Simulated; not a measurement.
ZnSe, DFT, PBE, all-electron PAW with datasets made for the crystal, scalar-relativistic, run on 1 thread of Arm Neoverse V2 on a shared host.

The cell is COD entry 9008857, as deposited and not checked against the literature; nothing was relaxed. The listed cell was then made from it by scaling, straining or moving an atom.

Command: `dft run input.yaml --threads 1 --pin off --max-ram 3072MiB --backend cpu --events-out ev --progress --plain --runs-dir out`

```yaml
crystal:
  lattice:
    - [-0.056676, 2.805462, 2.805462]
    - [2.805462, -0.056676, 2.805462]
    - [2.805462, 2.805462, -0.056676]
  atoms:
    - { symbol: Zn, position: [0.0, 0.0, 0.0] }
    - { symbol: Se, position: [0.75, 0.75, 0.75] }
kpoints:
  mp_grid: { grid: [8, 8, 8] }
scf:
  occupations: { method: fermi_dirac, width: 0.03 }
hamiltonian:
  xc: pbe
  pseudopotentials: { kind: all_electron, datasets: crystal }
output:
  forces: true
  stress: true
  eigenvalues: true
  efg: { contact_densities: true }
```

(1) How large is the problem that the program sets up?

(2) About how long does it take, and how much memory does it use?

(3) And the same cell and mesh by PAW with the default files, asked for forces, stress, eigenvalues, efg, on the same hardware?

## Answers

(1) 65 irreducible k-points, 331 plane waves at Γ, 13 bands.

(2) 13 s of wall time for 9 SCF iterations, with a peak of 0.58 GiB. Times on shared machines scatter by tens of per cent.

(3) 5.3 s, peak memory 0.39 GiB.
